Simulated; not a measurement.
Runs of the program on Si. The structure is tetragonal, space group I4/mmm (No. 139). Conventional cell: a = 6.651 Å, b = 6.651 Å, c = 3.845 Å, α = 90.00°, β = 90.00°, γ = 90.00°. Around Si (site symmetry m2m) lie 4 Si at 2.34 to 2.38 Å. This isn't the form of Si at room conditions, which is diamond.

| task | level | cell | points for each segment of the path | gap on the mesh (eV) | pressure (GPa) | relaxed volume (Å³/atom) | largest force (eV/Å) |
| --- | --- | --- | --- | --- | --- | --- | --- |
| relaxation of cell and atoms | HSE06 | relaxed | - | 0.79 | 0.0 | (a) | - |
| band structure | HSE06 | as given | 4 | 0.79 | 0.0 | - | 0.02 |
| relaxation of cell and atoms | PBE0 | relaxed | - | 1.42 | 0.0 | 21.22 | - |
| single point | PBE0 | as given | - | 1.43 | -0.2 | - | (b) |

Alike in all rows: potentials or basis built-in PAW; no spin polarisation; k mesh 6 × 6 × 6; cutoff (eV) 420; smearing fermi-dirac 0.05 eV.

Q: Fill in the values left out.

A: (a) 21.25; (b) 0.03.

Caveats: the PAW data sets come from PBE, with cores solved anew for the run's functional, which leaves a small shift of forces and pressure; the plane-wave basis is chosen anew once the cell has moved, so the energies of steps on either side of that aren't comparable (some runs); the thresholds are loose for stress (some runs).

A k mesh can miss the band edges.

Wall-clock times with 4 atoms in the input: PBE0 single point, 22 s; PBE0 cell relaxation, 42 s; HSE06 cell relaxation, 45 s; HSE06 band structure, 81 s. They ran on one NVIDIA H100 GPU, with 2 threads of AMD EPYC 7R13 (Zen 3). This isn't a like-for-like benchmark. The hosts were shared, and the program was a development build.
